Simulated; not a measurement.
How the field gradients follow the size of the cell in Ga2Se3

Reference cell: a structure deposited in the COD, its atoms then relaxed with PBE in this cell.

```cif
data_Ga2Se3
_symmetry_space_group_name_H-M 'Cc'
_symmetry_Int_Tables_number 9
_cell_length_a 6.6600
_cell_length_b 11.6500
_cell_length_c 6.6600
_cell_angle_alpha 90.000
_cell_angle_beta 108.120
_cell_angle_gamma 90.000
loop_
_atom_site_label
_atom_site_type_symbol
_atom_site_symmetry_multiplicity
_atom_site_Wyckoff_symbol
_atom_site_fract_x
_atom_site_fract_y
_atom_site_fract_z
Ga1 Ga 4 a 0.5298 0.2524 0.0048
Ga3 Ga 4 a 0.4996 0.9144 0.0017
Se5 Se 4 a 0.6396 0.7362 0.8940
Se7 Se 4 a 0.6722 0.0783 0.8880
Se9 Se 4 a 0.1290 0.9199 0.8591
```

One atom of each set is listed; the run and its k-mesh use a cell of 10 atoms with edges of 6.71, 6.71, 6.66 Å.

Level of theory: DFT, PBE, plane waves and PAW, scalar-relativistic, 420 eV cutoff, Γ-centred 8×8×7 k-points, Fermi–Dirac smearing 0.02 eV.

The cell is scaled uniformly, and the ions relax again at each size.

| V/V₀ | Ga1 V_zz (η) | Ga3 V_zz (η) | Se5 V_zz (η) | Se7 V_zz (η) | Se9 V_zz (η) |
| --- | --- | --- | --- | --- | --- |
| 0.94 | -4.32 (0.39) | -5.07 (0.17) | -15.22 (0.08) | -14.12 (0.08) | -33.2 (0.33) |
| 0.96 | ? | ? | ? | ? | ? |
| 0.98 | -4.45 (0.37) | -5.10 (0.16) | -16.72 (0.07) | -15.22 (0.04) | -33.6 (0.36) |
| 1.00 | -4.47 (0.36) | -5.10 (0.18) | -17.42 (0.07) | -15.92 (0.03) | -33.8 (0.37) |
| 1.02 | -4.50 (0.36) | -5.08 (0.18) | -18.12 (0.08) | -16.54 (0.04) | -33.9 (0.38) |
| 1.04 | -4.54 (0.35) | -5.09 (0.20) | -18.88 (0.08) | -17.16 (0.05) | -34.1 (0.39) |
| 1.06 | -4.58 (0.35) | -5.09 (0.22) | -19.64 (0.08) | -17.79 (0.06) | -34.2 (0.41) |

Task: Fill in the row for V/V₀ = 0.96 (V_zz in 10²¹ V/m²).

Result: Ga1: -4.37 (0.38), Ga3: -5.07 (0.16), Se5: -15.93 (0.08), Se7: -14.71 (0.06), Se9: -33.4 (0.35). Worked for Se9: a power law through the other 6 rows, |V_zz| = 33.8 × (V/V₀)^0.23, gives 33.5 at V/V₀ = 0.96, against 33.4 from the run (+0.0 %). Logarithmic slopes d ln|V_zz|/d ln V over the series, for the sites that change steadily: Ga1 0.5, Se5 2.1, Se7 1.9, Se9 0.2. Point charges on a uniformly scaled lattice would give −1; atoms that shift within the cell as it changes, and charge that moves in the bonds, make the difference.

Run times: 7 timed runs behind this (inputs of 10 atoms) took 95 s to 2.3 min of wall time each (median 1.7 min), on 4 threads of AMD EPYC 9R14 (Zen 4). Launch command: `dft run input.yaml --threads 4 --pin off --max-ram 8192MiB --backend cpu --events-out ev --progress --plain --runs-dir out`. The hosts were shared, and the program was a development build.
